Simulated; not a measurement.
Crystal: TiRh.

```
Rh Ti
1.0
     2.98800    0.00000    0.00000
     0.00000    2.98800    0.00000
     0.00000    0.00000    3.35000
Rh Ti
1 1
Direct
  0.00000 0.00000 0.00000
  0.50000 0.50000 0.50000
```

Base run:

```yaml
Program: an electronic-structure code
Functional: PBEsol
Potentials_or_basis: all-electron LAPW, inner shells corrected to Dirac's equation
Cutoff: 263 eV
Density_cutoff: 1054 eV
Basis_error_allowed: 0.001 eV/atom
k_mesh: 9 × 9 × 8
Occupations: fermi-dirac, width 0.05 eV
Spin: no spin polarisation
```

Its results: pressure -6.7 GPa.

The run is repeated on the same cell with these changes: potentials or basis from all-electron LAPW, inner shells corrected to Dirac's equation to all-electron LAPW, non-relativistic. What comes out?

Pressure -2.3 GPa.

Caveats: relativity is left out, which matters for the heavier elements (some runs).

Not every run made on this cell is shown here.

Cost: of two timed runs behind this (PBEsol band structure; inputs of 2 atoms), the shorter needed 46 s of wall time and the longer 47 s, on one thread of Intel Xeon at 2.5 GHz (Skylake/Cascade Lake). The hosts were shared with other jobs. The program was a development build.
